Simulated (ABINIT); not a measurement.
The system is TiNb.

```xyz
2
Lattice="1.6410 -2.3180 0.0000 1.6410 2.3180 0.0000 0.0000 0.0000 4.6459" Properties=species:S:1:pos:R:3 pbc="T T T"
Nb    0.0000    0.0000    0.0000
Ti    1.6410    0.0000    2.3230
```

The cell comes from a database or a generator and needn't be the stable form of this composition.

- Program: ABINIT 10.8.3 (patched build)
- Task: relaxation of cell and atoms
- Functional: r2SCAN
- Potentials or basis: JTH PAW PBE v2.0
- Cutoff: 517 eV
- k mesh: 6 × 6 × 4
- Occupations: fermi-dirac, width 0.05 eV
- Spin: no spin polarisation

At the start: pressure -1.7 GPa; volume 17.67 Å³/atom.

Problem. How do energy, volume and symmetry change on relaxing?

Solution. Over 15 steps the energy falls by 4.1 meV/atom and the volume is 17.49 Å³/atom (-1.1 %); space group Cmmm (No. 65, to 0.05 Å).

Step by step:
```tsv
step	energy change (eV)	largest force (eV/Å)	pressure (GPa)	volume (Å³)
1	0.0000	0.0000	-1.66	35.35
2	-0.0001	0.0000	-0.96	35.17
3	-0.0006	0.0000	0.13	34.88
4	-0.0008	0.0000	0.30	34.84
5	-0.0009	0.0000	0.93	34.70
6	-0.0017	0.0000	0.79	34.75
7	-0.0031	0.0000	-0.03	34.96
8	-0.0034	0.0000	-0.19	35.01
9	-0.0068	0.0000	-1.07	35.22
10	-0.0077	0.0000	-1.26	35.33
11	-0.0086	0.0000	-0.75	35.15
12	-0.0086	0.0000	-0.41	35.07
13	-0.0083	0.0000	0.00	34.97
14	-0.0083	0.0000	0.01	34.97
15	-0.0083	0.0000	0.01	34.97
```

Final structure:
```
Nb Ti
1.0
     1.69413   -2.23216    0.00000
     1.69413    2.23216    0.00000
     0.00000    0.00000    4.62383
Nb Ti
1 1
Direct
  0.00000 0.00000 0.00000
  0.50000 0.50000 0.50000
```

Caveat: the k mesh is coarse (spacing up to 0.39 Å⁻¹), so the values aren't converged; the PAW data sets were made with another functional, which shifts forces and pressure a little.

Time and hardware: the r2SCAN cell relaxation behind this (2 atoms in its input) needed 22 min of wall time on one thread of Intel Xeon Platinum 8375C (Ice Lake). Command: `abinit run.abi > log 2>&1`. The host was shared, so the time is rough.
